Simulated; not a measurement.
**MgS with Cl replacing S — gradients around a point defect**

Defect: Cl replacing S, cell charge +1, 54 atoms; a supercell of MgS (rock salt type, Fm-3m) built from a computed structure from the Materials Project (it need not be an observed phase), with the ions relaxed around the defect (PBE).

```cif
data_Mg27S26Cl
_symmetry_space_group_name_H-M 'Fm-3m'
_symmetry_Int_Tables_number 225
_cell_length_a 15.6264
_cell_length_b 15.6264
_cell_length_c 15.6264
_cell_angle_alpha 90.000
_cell_angle_beta 90.000
_cell_angle_gamma 90.000
loop_
_atom_site_label
_atom_site_type_symbol
_atom_site_symmetry_multiplicity
_atom_site_Wyckoff_symbol
_atom_site_fract_x
_atom_site_fract_y
_atom_site_fract_z
Mg1 Mg 32 f 0.3330 0.8330 0.8330
Mg2 Mg 24 e 0.5000 0.0000 0.8246
Mg6 Mg 48 h 0.8332 0.1668 0.0000
Mg27 Mg 4 a 0.0000 0.5000 0.5000
Cl Cl 4 b 0.5000 0.0000 0.0000
S29 S 48 i 0.6653 0.1653 0.0000
S32 S 32 f 0.8336 0.1664 0.1664
S42 S 24 e 0.0000 0.5000 0.3351
```

One atom of each set is listed; the run and its k-mesh use a cell of 54 atoms with edges of 11.05, 11.05, 11.05 Å.

All values are calculated (DFT, PBE, plane waves and PAW, scalar-relativistic, 420 eV cutoff, Γ-centred 2×2×2 k-points, Fermi–Dirac smearing 0.01 eV, cell charge +1), not measured.

V_zz is the principal component of the electric field gradient with the largest magnitude, η = (V_xx − V_yy)/V_zz and C_Q = eQV_zz/h.

Moments used: Q(35Cl) = -81.12 mb; Q(25Mg) = 199.4 mb; Q(33S) = -69.40 mb.

**Question.** List the sites by distance from the defect with their parameters.

**Answer.** The run is not spin-polarised.

| site | atoms alike | distance (Å) | to the next image (Å) | V_zz (10²¹ V/m²) | η | C_Q (MHz) |
| --- | --- | --- | --- | --- | --- | --- |
| Cl | 1 | 0.00 | 11.05 | 0.00 | – | 0 |
| Mg2 | 6 | 2.74 | 9.32 | 0.71 | 0.00 | 3.43 |
| S29 | 12 | 3.65 | 7.40 | -0.67 | 0.35 | 1.12 |
| Mg1 | 8 | 4.52 | 7.81 | -0.017 | 0.00 | -0.083 |
| S42 | 6 | 5.24 | 8.23 | -0.14 | 0.00 | 0.231 |
| Mg6 | 12 | 5.82 | 5.82 | -0.16 | 0.03 | -0.771 |
| S32 | 8 | 6.38 | 6.38 | -0.13 | 0.00 | 0.218 |
| Mg27 | 1 | 7.81 | 7.81 | 0.00 | – | 0 |

In the pure host every site is cubic and has no gradient, so all of these come from the defect and its images; values under about 0.05 can also be noise of the relaxation.

Away from the defect V_zz changes steadily on S from -0.67 at 3.65 Å to -0.13 at 6.38 Å.

The impurity has 6 Mg at 2.74 Å.

The defect repeats with the cell of 54 atoms, so it feels its images. Mg6, S32 and Mg27 lie about as near to a second image as to the first, so V_zz and η there (zeros too) aren't those beside a lone defect. The relaxation keeps the site symmetry m-3m of the start, so the impurity can't leave its site; a start off the site could end lower. A uniform background compensates the cell's charge.

Time and hardware: the run behind this (54 atoms in its input) took 3.5 min on one thread of Arm Neoverse V2, with a peak memory of 1.9 GiB. Command: `dft run input.yaml --threads 1 --pin off --max-ram 3072MiB --backend cpu --events-out ev --progress --plain --runs-dir out`. The machine was shared, and the program was a development build.
